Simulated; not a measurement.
Input of a run:

input.yaml

```yaml
crystal:
  lattice:
    - [3.9076674072, 0.0, 0.0]
    - [-1.9538337036, 3.3841392442, 0.0]
    - [0.0, 0.0, 5.34241448]
  atoms:
    - { symbol: Pt, position: [0.3333333333, 0.6666666667, 0.99248566] }
    - { symbol: Te, position: [0.0, 0.0, 0.25261467] }
    - { symbol: Se, position: [0.6666666667, 0.3333333333, 0.75489867] }
hamiltonian:
  xc: pbesol
  pseudopotentials: { kind: paw }
kpoints:
  mp_grid: { grid: [8, 8, 4] }
scf:
  occupations: { method: fermi_dirac, width: 0.05 }
  n_extra_bands: 7
output:
  forces: true
  stress: true
  eigenvalues: true
  dos: { projected: false, de: 0.05, nscf_kmesh: { grid: [12, 12, 6] } }
```

Potentials or basis: built-in PAW.

Command:

```console
$ dft run input.yaml --threads 2 --pin off --max-ram 5632MiB --backend cpu --events-out ev --progress --plain --runs-dir out
```

(1) What does it give for the band gap on the k mesh?

(2) What does it give for the largest force?

Answers

(1) none (metal or under the smearing width).

(2) 0.134 eV/Å.

Caveat: the PAW data sets come from PBE, with cores solved anew for the run's functional, which leaves a small shift of forces and pressure.

Timing: the run behind this (3 atoms in its input) took 14 s of wall time on 2 threads of Intel Xeon at 2.5 GHz (Skylake/Cascade Lake), with a peak memory of 0.45 GiB. The host was shared with other jobs. The program was a development build.
